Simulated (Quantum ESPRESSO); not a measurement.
Write the native input for Quantum ESPRESSO 7.5 that does the following.

| Item | Value |
| --- | --- |
| Task | band structure |
| Functional | PBE |
| Potentials or basis | PseudoDojo 0.4.1 SR PBE standard |
| Cutoff | 1116 eV |
| Density cutoff | 4463 eV |
| k mesh | 10 × 10 × 10 |
| Occupations | fermi-dirac, width 0.05 eV |
| Spin | no spin polarisation |
| Mixing beta | 0.5 |
| Most SCF iterations | 120 |
| SCF threshold | 4e-10 Ry |

The system is TaC.

```
Ta C
1.0
     0.00000    2.22300    2.22300
     2.22300    0.00000    2.22300
     2.22300    2.22300    0.00000
Ta C
1 1
Cartesian
  0.0000 0.0000 0.0000
  2.2230 2.2230 2.2230
```

These files were run (other wordings do the same):

pw.in

```
&CONTROL
  calculation = 'scf'
  prefix = 'pwscf'
  outdir = './tmp'
  pseudo_dir = './pseudo'
  tprnfor = .true.
  tstress = .true.
  disk_io = 'low'
/
&SYSTEM
  ibrav = 0
  nat = 2
  ntyp = 2
  ecutwfc = 82
  nbnd = 15
  occupations = 'smearing'
  smearing = 'fd'
  degauss = 0.00367493
/
&ELECTRONS
  conv_thr = 4d-10
  electron_maxstep = 120
  mixing_beta = 0.5
/
ATOMIC_SPECIES
Ta   180.9479 Ta.upf
C     12.0110 C.upf
CELL_PARAMETERS angstrom
   0.0000000000    2.2230000000    2.2230000000
   2.2230000000    0.0000000000    2.2230000000
   2.2230000000    2.2230000000    0.0000000000
ATOMIC_POSITIONS angstrom
Ta     0.0000000000    0.0000000000    0.0000000000
C      2.2230000000    2.2230000000    2.2230000000
K_POINTS automatic
10 10 10 0 0 0
```

pp_density.in

```
&INPUTPP
  prefix = 'pwscf'
  outdir = './tmp'
  filplot = 'density.dat'
  plot_num = 0
/
&PLOT
  nfile = 1
  filepp(1) = 'density.dat'
  iflag = 3
  output_format = 6
  fileout = 'density.cube'
/
```

pp_potential.in

```
&INPUTPP
  prefix = 'pwscf'
  outdir = './tmp'
  filplot = 'potential.dat'
  plot_num = 11
/
&PLOT
  nfile = 1
  filepp(1) = 'potential.dat'
  iflag = 3
  output_format = 6
  fileout = 'potential.cube'
/
```

pp_elf.in

```
&INPUTPP
  prefix = 'pwscf'
  outdir = './tmp'
  filplot = 'elf.dat'
  plot_num = 8
/
&PLOT
  nfile = 1
  filepp(1) = 'elf.dat'
  iflag = 3
  output_format = 6
  fileout = 'elf.cube'
/
```

bands.in

```
&CONTROL
  calculation = 'bands'
  prefix = 'pwscf'
  outdir = './tmp'
  pseudo_dir = './pseudo'
  disk_io = 'low'
  verbosity = 'high'
/
&SYSTEM
  ibrav = 0
  nat = 2
  ntyp = 2
  ecutwfc = 82
  nbnd = 15
  occupations = 'smearing'
  smearing = 'fd'
  degauss = 0.00367493
/
&ELECTRONS
  conv_thr = 1d-08
  electron_maxstep = 120
  mixing_beta = 0.5
  diago_full_acc = .true.
  startingwfc = 'random'
/
ATOMIC_SPECIES
Ta   180.9479 Ta.upf
C     12.0110 C.upf
CELL_PARAMETERS angstrom
   0.0000000000    2.2230000000    2.2230000000
   2.2230000000    0.0000000000    2.2230000000
   2.2230000000    2.2230000000    0.0000000000
ATOMIC_POSITIONS angstrom
Ta     0.0000000000    0.0000000000    0.0000000000
C      2.2230000000    2.2230000000    2.2230000000
K_POINTS crystal
60
 0.0000000000  0.0000000000  0.0000000000 1
 0.0625000000  0.0000000000  0.0625000000 1
 0.1250000000  0.0000000000  0.1250000000 1
 0.1875000000  0.0000000000  0.1875000000 1
 0.2500000000  0.0000000000  0.2500000000 1
 0.3125000000  0.0000000000  0.3125000000 1
 0.3750000000  0.0000000000  0.3750000000 1
 0.4375000000  0.0000000000  0.4375000000 1
 0.5000000000  0.0000000000  0.5000000000 1
 0.5000000000  0.0625000000  0.5625000000 1
 0.5000000000  0.1250000000  0.6250000000 1
 0.5000000000  0.1875000000  0.6875000000 1
 0.5000000000  0.2500000000  0.7500000000 1
 0.4375000000  0.3125000000  0.7500000000 1
 0.3750000000  0.3750000000  0.7500000000 1
 0.3375000000  0.3375000000  0.6750000000 1
 0.3000000000  0.3000000000  0.6000000000 1
 0.2625000000  0.2625000000  0.5250000000 1
 0.2250000000  0.2250000000  0.4500000000 1
 0.1875000000  0.1875000000  0.3750000000 1
 0.1500000000  0.1500000000  0.3000000000 1
 0.1125000000  0.1125000000  0.2250000000 1
 0.0750000000  0.0750000000  0.1500000000 1
 0.0375000000  0.0375000000  0.0750000000 1
 0.0000000000  0.0000000000  0.0000000000 1
 0.0625000000  0.0625000000  0.0625000000 1
 0.1250000000  0.1250000000  0.1250000000 1
 0.1875000000  0.1875000000  0.1875000000 1
 0.2500000000  0.2500000000  0.2500000000 1
 0.3125000000  0.3125000000  0.3125000000 1
 0.3750000000  0.3750000000  0.3750000000 1
 0.4375000000  0.4375000000  0.4375000000 1
 0.5000000000  0.5000000000  0.5000000000 1
 0.5250000000  0.4500000000  0.5250000000 1
 0.5500000000  0.4000000000  0.5500000000 1
 0.5750000000  0.3500000000  0.5750000000 1
 0.6000000000  0.3000000000  0.6000000000 1
 0.6250000000  0.2500000000  0.6250000000 1
 0.5833333333  0.2500000000  0.6666666667 1
 0.5416666667  0.2500000000  0.7083333333 1
 0.5000000000  0.2500000000  0.7500000000 1
 0.5000000000  0.2857142857  0.7142857143 1
 0.5000000000  0.3214285714  0.6785714286 1
 0.5000000000  0.3571428571  0.6428571429 1
 0.5000000000  0.3928571429  0.6071428571 1
 0.5000000000  0.4285714286  0.5714285714 1
 0.5000000000  0.4642857143  0.5357142857 1
 0.5000000000  0.5000000000  0.5000000000 1
 0.4821428571  0.4821428571  0.5357142857 1
 0.4642857143  0.4642857143  0.5714285714 1
 0.4464285714  0.4464285714  0.6071428571 1
 0.4285714286  0.4285714286  0.6428571429 1
 0.4107142857  0.4107142857  0.6785714286 1
 0.3928571429  0.3928571429  0.7142857143 1
 0.3750000000  0.3750000000  0.7500000000 1
 0.6250000000  0.2500000000  0.6250000000 1
 0.5937500000  0.1875000000  0.5937500000 1
 0.5625000000  0.1250000000  0.5625000000 1
 0.5312500000  0.0625000000  0.5312500000 1
 0.5000000000  0.0000000000  0.5000000000 1
```

Potentials or basis: PseudoDojo 0.4.1 SR PBE standard.

Command:

```sh
$ OMP_NUM_THREADS=1 pw.x -in pw.in > pw.out
$ OMP_NUM_THREADS=1 pp.x -in pp_density.in > pp_density.out
$ OMP_NUM_THREADS=1 pp.x -in pp_potential.in > pp_potential.out
$ OMP_NUM_THREADS=1 pp.x -in pp_elf.in > pp_elf.out
$ OMP_NUM_THREADS=1 pw.x -in bands.in > bands.out
```

It gave:

* Pressure: 6.4 GPa
* Band gap on the k mesh: none (metal or under the smearing width)

Caveat: spin-orbit coupling is left out, which moves the levels of the heavy elements.

Run time: 19 s on 1 thread of AMD EPYC 9B45 (Zen 5) (shared host), peak memory 0.09 GiB.
